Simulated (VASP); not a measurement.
# HgTe (I-4m2) in VASP: further runs, part 2 of 4

VASP 6.6.1. Earlier steps stand in the parts before.

## 3. Single point, PBE (atoms moved at random, drawn with an rms of 0.05 Å)

INCAR

```
PREC = Accurate
ENCUT = 520
EDIFF = 1E-7
ISMEAR = -1
SIGMA = 0.05
LREAL = False
LASPH = True
NELM = 100
ALGO = Normal
ISIF = 2
LWAVE = False
LCHARG = True
GGA = PE
LELF = True
LVHAR = True
NBANDS = 16
```

KPOINTS

```
Automatic mesh
0
Gamma
  10 10 10
```

POSCAR

```
HgTe
1.0
   -3.0456030000      3.0456030000      1.5594100000
    3.0456030000     -3.0456030000      1.5594100000
    3.0456030000      3.0456030000     -1.5594100000
Hg Te
1 1
Direct
    0.7586440000      0.2543250000      0.5043020000
   -0.0049470000     -0.0030370000     -0.0017520000
```

Potentials or basis: VASP PAW PBE potentials, release 64 (Hg, Te).

On the command line:

```
$ cat potpaw_PBE.64/Hg/POTCAR potpaw_PBE.64/Te/POTCAR > POTCAR
$ mpirun -np 1 vasp_std > vasp.out
```

OUTCAR:

```text
PREC = Accurate
   ENCUT = 520
   EDIFF = 1E-7
   ISMEAR = -1
   LREAL = False
   LASPH = True
   NELM = 100
   ISIF = 2
   GGA = PE

 ion  position               nearest neighbor table
   1  0.759  0.254  0.504-   2 3.11   2 3.14   2 3.14   2 3.19
   2  0.995  0.997  0.998-   1 3.11   1 3.14   1 3.14   1 3.19

  LATTYP: Found a body centered tetragonal cell.
 ALAT       =     6.0912060000
 C/A-ratio  =     0.5120201156

  Lattice vectors:

 A1 = (  -3.0456030000,   3.0456030000,   1.5594100000)
 A2 = (   3.0456030000,  -3.0456030000,   1.5594100000)
 A3 = (   3.0456030000,   3.0456030000,  -1.5594100000)

Analysis of symmetry for initial positions (statically):
=====================================================================
 Subroutine PRICEL returns:
 Original cell was already a primitive cell.

 Routine SETGRP: Setting up the symmetry group for a
 body centered tetragonal supercell.

 Subroutine GETGRP returns: Found  1 space group operations
 (whereof  1 operations were pure point group operations)
[... 162 lines left out ...]

  energy without entropy =       -3.23581417  energy(sigma->0) =       -3.24083103

 E-fermi :   4.4049     XC(G=0):  -9.8270

 val. band max:        4.3919019876   @ k =   0.0000  -0.3000   0.2000
 cond. band min:       4.4319900541   @ k =  -0.1000   0.2000   0.5000
 fundamental gap:      0.0400880666
 Fermi energy:         4.4049330512

 k-point     1 :       0.0000    0.0000    0.0000
  band No.  band energies     occupation
      1      -8.0008      2.00000
      2      -3.0179      2.00000
      3      -2.3115      2.00000
      4      -2.2356      2.00000
      5      -1.8152      2.00000
      6      -1.8132      2.00000
[... 433 lines left out ...]
      3      -2.2518      2.00000
      4      -2.2454      2.00000
      5      -2.0913      2.00000
      6      -2.0815      2.00000
[... 8 lines left out ...]
     15      13.3733      0.00000
     16      13.4240      0.00000

 [... further k-points ...]

------------------------ aborting loop because EDIFF is reached ----------------------------------------

  FORCE on cell =-STRESS in cart. coord.  units (eV):
  Direction    XX          YY          ZZ          XY          YZ          ZX
  --------------------------------------------------------------------------------------
  -------------------------------------------------------------------------------------
  Total       -0.5384390     -0.5008007      1.1012933      0.0000335     -0.0083599     -0.0001332
  in kB      -14.9100865    -13.8678322     30.4962671      0.0009280     -0.2314954     -0.0036897
  external PRESSURE =       0.5727828 kB  Pullay stress =       0.0000000 kB

 VOLUME and BASIS-vectors are now :
 -----------------------------------------------------------------------------
  energy-cutoff  :      520.00
  volume of cell :       57.86
      direct lattice vectors                 reciprocal lattice vectors
    -3.045603000  3.045603000  1.559410000     0.000000000  0.164171102  0.320634086
     3.045603000 -3.045603000  1.559410000     0.164171102  0.000000000  0.320634086
     3.045603000  3.045603000 -1.559410000     0.164171102  0.164171102  0.000000000

 POSITION                                       TOTAL-FORCE (eV/Angst)
 -----------------------------------------------------------------------------------
     -0.00005      3.07186      0.79322         0.000767     -0.051176     -0.002755
      3.04608      3.03445      1.54969        -0.000767      0.051176      0.002755
 -----------------------------------------------------------------------------------
    total drift:                               -0.000001     -0.000135      0.000011

  FREE ENERGIE OF THE ION-ELECTRON SYSTEM (eV)
  ---------------------------------------------------
  free  energy   TOTEN  =        -3.2458478859 eV

  energy  without entropy=       -3.2358141741  energy(sigma->0) =       -3.24083103
```

OSZICAR:

```text
N       E                     dE             d eps       ncg     rms          rms(c)
DAV:   1     0.985204722307E+02    0.98520E+02   -0.78672E+03 16152   0.972E+02
DAV:   2    -0.432383104749E+00   -0.98953E+02   -0.91773E+02 19216   0.228E+02
DAV:   3    -0.340177030161E+01   -0.29694E+01   -0.29614E+01 19840   0.394E+01
DAV:   4    -0.341484707666E+01   -0.13077E-01   -0.13076E-01 20160   0.284E+00
DAV:   5    -0.341500665527E+01   -0.15958E-03   -0.15958E-03 20528   0.318E-01    0.731E+00
DAV:   6    -0.324827210622E+01    0.16673E+00   -0.33723E-01 18688   0.700E+00    0.506E+00
DAV:   7    -0.324627536855E+01    0.19967E-02   -0.40716E-02 19248   0.144E+00    0.187E+00
DAV:   8    -0.324581334943E+01    0.46202E-03   -0.39340E-03 18272   0.662E-01    0.242E-01
DAV:   9    -0.324583121919E+01   -0.17870E-04   -0.42959E-04 21144   0.209E-01    0.527E-02
DAV:  10    -0.324584201680E+01   -0.10798E-04   -0.35141E-05 18936   0.540E-02    0.315E-02
DAV:  11    -0.324584788625E+01   -0.58694E-05   -0.87901E-06 19616   0.215E-02    0.113E-02
DAV:  12    -0.324584788586E+01    0.38813E-09   -0.58250E-07 18288   0.504E-03
   1 F= -.32458479E+01 E0= -.32408310E+01  d E =-.100337E-01
```

stdout:

```text
POSCAR found type information on POSCAR HgTe
 POSCAR found :  2 types and       2 ions
 scaLAPACK will be used
 LDA part: xc-table for (Slater+PW92), standard interpolation
 POSCAR, INCAR and KPOINTS ok, starting setup
 FFT: planning ... GRIDC
 FFT: planning ... GRID_SOFT
 FFT: planning ... GRID
 WAVECAR not read
 entering main loop
```

It took 3 min on 1 thread of Intel Xeon Platinum 8559C (Emerald Rapids), shared host; peak memory 0.59 GiB.

What came out:

| Property | Result |
| --- | --- |
| Free energy | -3.2458 eV |
| Pressure | 0.1 GPa |
| Largest force | 0.051 eV/Å |
| Band gap on the k mesh | none (metal or under the smearing width) |

Forces on the atoms (eV/Å):
```
Hg   0.001 -0.051 -0.003
Te  -0.001  0.051  0.003
```

Spin-orbit coupling is left out, which matters for the levels of Hg, Te.

## 4. Equation of state, PBE, 27.19 Å³/atom (volume scaled by 0.94)

INCAR

```
SYSTEM = HgTe
PREC     = Accurate       ! precision mode
ENCUT    = 520            ! plane-wave cutoff, eV
EDIFF    = 1E-7           ! SCF threshold, eV
ISMEAR   = -1             ! smearing method
SIGMA    = 0.05           ! smearing width, eV
LREAL    = .FALSE.        ! projectors in reciprocal space
LASPH    = .TRUE.         ! aspherical terms in the spheres
NELM     = 80             ! most SCF steps
ALGO     = Normal         ! electronic algorithm
ISIF     = 2              ! what is computed and relaxed
LWAVE    = .FALSE.        ! write WAVECAR
LCHARG   = .FALSE.        ! write CHGCAR
GGA      = PE             ! functional
NBANDS   = 16             ! bands
```

KPOINTS

```
regular mesh
0
G
  10 10 10
  0 0 0
```

POSCAR

```
HgTe
1.0
   -2.9834303915      2.9834303915      1.5275763738
    2.9834303915     -2.9834303915      1.5275763738
    2.9834303915      2.9834303915     -1.5275763738
Hg Te
1 1
Direct
    0.7500000000      0.2500000000      0.5000000000
    0.0000000000      0.0000000000      0.0000000000
```

On the command line:

```
$ cat potpaw_PBE.64/Hg/POTCAR potpaw_PBE.64/Te/POTCAR > POTCAR
$ mpirun -np 1 vasp_std > vasp.out
```

Run time: 38 s. Hardware: 1 thread of Intel Xeon Platinum 8559C (Emerald Rapids), shared host; peak memory 0.26 GiB.

It converged, with:

* Free energy: -3.2141 eV
* Pressure: 3.1 GPa
* Band gap on the k mesh: none (metal or under the smearing width)

## 5. Equation of state, PBE, 27.77 Å³/atom (volume scaled by 0.96)

INCAR

```
PREC = Accurate
ENCUT = 520
EDIFF = 1E-7
ISMEAR = -1
SIGMA = 0.05
LREAL = False
LASPH = True
NELM = 60
ALGO = Normal
ISIF = 2
LWAVE = False
LCHARG = False
GGA = PE
NBANDS = 16
```

KPOINTS

```
Automatic mesh
0
Gamma
  10 10 10
```

POSCAR

```
HgTe
1.0
   -3.0044411569      3.0044411569      1.5383343083
    3.0044411569     -3.0044411569      1.5383343083
    3.0044411569      3.0044411569     -1.5383343083
Hg Te
1 1
Direct
    0.7500000000      0.2500000000      0.5000000000
    0.0000000000      0.0000000000      0.0000000000
```

On the command line:

```
$ cat potpaw_PBE.64/Hg/POTCAR potpaw_PBE.64/Te/POTCAR > POTCAR
$ mpirun -np 1 vasp_std > vasp.out
```

It took 40 s on 1 thread of Intel Xeon Platinum 8559C (Emerald Rapids), shared host; peak memory 0.26 GiB.

The run converged. Its results:

| Property | Result |
| --- | --- |
| Free energy | -3.2325 eV |
| Pressure | 1.9 GPa |
| Band gap on the k mesh | none (metal or under the smearing width) |

## 6. Equation of state, PBE, 28.35 Å³/atom (volume scaled by 0.98)

INCAR

```
PREC     = Accurate       # precision mode
ENCUT    = 520            # plane-wave cutoff, eV
EDIFF    = 1E-7           # SCF threshold, eV
ISMEAR   = -1             # smearing method
SIGMA    = 0.05           # smearing width, eV
LREAL    = F              # projectors in reciprocal space
LASPH    = T              # aspherical terms in the spheres
NELM     = 60             # most SCF steps
ALGO     = Normal         # electronic algorithm
ISIF     = 2              # what is computed and relaxed
LWAVE    = F              # write WAVECAR
LCHARG   = F              # write CHGCAR
GGA      = PE             # functional
NBANDS   = 16             # bands
```

KPOINTS is that of step 5.

POSCAR

```
HgTe
1.0
   -3.0251620955      3.0251620955      1.5489438457
    3.0251620955     -3.0251620955      1.5489438457
    3.0251620955      3.0251620955     -1.5489438457
Hg Te
1 1
Direct
    0.7500000000      0.2500000000      0.5000000000
    0.0000000000      0.0000000000      0.0000000000
```

Potentials or basis: VASP PAW PBE potentials, release 64 (Hg, Te).

On the command line:

```
$ cat potpaw_PBE.64/Hg/POTCAR potpaw_PBE.64/Te/POTCAR > POTCAR
$ mpirun -np 1 vasp_std > vasp.out
```

Wall time 38 s (1 thread of Intel Xeon Platinum 8559C (Emerald Rapids), shared host); peak memory 0.26 GiB.

Results (log left out):

| Item | Value |
| --- | --- |
| Free energy | -3.2431 eV |
| Pressure | 0.9 GPa |
| Band gap on the k mesh | none (metal or under the smearing width) |

## 7. Equation of state, PBE, 29.51 Å³/atom (volume scaled by 1.02)

INCAR

```
SYSTEM = HgTe
ALGO = Normal
EDIFF = 1E-7
ENCUT = 520
GGA = PE
ISIF = 2
ISMEAR = -1
LASPH = .True.
LCHARG = .False.
LREAL = .False.
LWAVE = .False.
NBANDS = 16
NELM = 60
PREC = Accurate
SIGMA = 0.05
```

KPOINTS

```
k-points
0
Gamma
  10 10 10
  0 0 0
```

POSCAR

```
HgTe
1.0
   -3.0657731441      3.0657731441      1.5697375195
    3.0657731441     -3.0657731441      1.5697375195
    3.0657731441      3.0657731441     -1.5697375195
Hg Te
1 1
Direct
    0.7500000000      0.2500000000      0.5000000000
    0.0000000000      0.0000000000      0.0000000000
```

On the command line:

```
$ cat potpaw_PBE.64/Hg/POTCAR potpaw_PBE.64/Te/POTCAR > POTCAR
$ mpirun -np 1 vasp_std > vasp.out
```

Run time: 40 s. Hardware: 1 thread of Intel Xeon Platinum 8559C (Emerald Rapids), shared host; peak memory 0.26 GiB.

Results (log left out):

* Free energy: -3.2445 eV
* Pressure: -0.7 GPa
* Band gap on the k mesh: none (metal or under the smearing width)

## 8. Equation of state, PBE, 30.09 Å³/atom (volume scaled by 1.04)

INCAR

```
SYSTEM = HgTe
  ALGO = Normal
  EDIFF = 1E-7
  ENCUT = 520
  GGA = PE
  ISIF = 2
  ISMEAR = -1
  LASPH = .True.
  LCHARG = .False.
  LREAL = .False.
  LWAVE = .False.
  NBANDS = 16
  NELM = 80
  PREC = Accurate
  SIGMA = 0.05
```

KPOINTS is that of step 7.

POSCAR

```
HgTe
1.0
   -3.0856813198      3.0856813198      1.5799309059
    3.0856813198     -3.0856813198      1.5799309059
    3.0856813198      3.0856813198     -1.5799309059
Hg Te
1 1
Direct
    0.7500000000      0.2500000000      0.5000000000
    0.0000000000      0.0000000000      0.0000000000
```

On the command line:

```
$ cat potpaw_PBE.64/Hg/POTCAR potpaw_PBE.64/Te/POTCAR > POTCAR
$ mpirun -np 1 vasp_std > vasp.out
```

It took 39 s on 1 thread of Intel Xeon Platinum 8559C (Emerald Rapids), shared host; peak memory 0.27 GiB.

Results (log left out):

```yaml
Free_energy: -3.2369 eV
Pressure: -1.4 GPa
Band_gap_on_the_k_mesh: none (metal or under the smearing width)
```

## 9. Equation of state, PBE, 30.66 Å³/atom (volume scaled by 1.06)

INCAR

```
PREC = Accurate
ENCUT = 520
EDIFF = 1E-7
ISMEAR = -1
SIGMA = 0.05
LREAL = False
LASPH = True
NELM = 80
ALGO = Normal
ISIF = 2
LWAVE = False
LCHARG = False
GGA = PE
NBANDS = 16
```

KPOINTS

```
regular mesh
0
Gamma
  10 10 10
```

POSCAR

```
HgTe
1.0
   -3.1053358708      3.1053358708      1.5899944314
    3.1053358708     -3.1053358708      1.5899944314
    3.1053358708      3.1053358708     -1.5899944314
Hg Te
1 1
Direct
    0.7500000000      0.2500000000      0.5000000000
    0.0000000000      0.0000000000      0.0000000000
```

Potentials or basis: VASP PAW PBE potentials, release 64 (Hg, Te).

On the command line:

```
$ cat potpaw_PBE.64/Hg/POTCAR potpaw_PBE.64/Te/POTCAR > POTCAR
$ mpirun -np 1 vasp_std > vasp.out
```

Run time: 39 s. Hardware: 1 thread of Intel Xeon Platinum 8559C (Emerald Rapids), shared host; peak memory 0.27 GiB.

The run converged. Its results:

```yaml
Free_energy: -3.2245 eV
Pressure: -2.0 GPa
Band_gap_on_the_k_mesh: none (metal or under the smearing width)
```

## 10. Equation of state, PBE

Potentials or basis: VASP PAW PBE potentials, release 64 (Hg, Te).

No new run: the results of the series are fitted here.

Results:

```
Equilibrium volume                        : 28.98 Å³/atom
Bulk modulus at fixed shape and positions : 41 GPa
Pressure derivative of the bulk modulus   : 5.4
```

Energy against volume, from the lowest point:
| volume (Å³/atom) | energy (meV/atom) |
| --- | --- |
| 27.193 | 16.37 |
| 27.772 | 7.17 |
| 28.351 | 1.86 |
| 28.929 | 0.00 |
| 29.508 | 1.17 |
| 30.086 | 5.00 |
| 30.665 | 11.17 |

Caveat: the cell was scaled at fixed shape and fractional positions, which overstates the stiffness of a crystal with free parameters, most of all of layers and chains. The run has no spin-orbit coupling, so splittings on Hg, Te are missing.

(Part 2 of 4 ends here.)
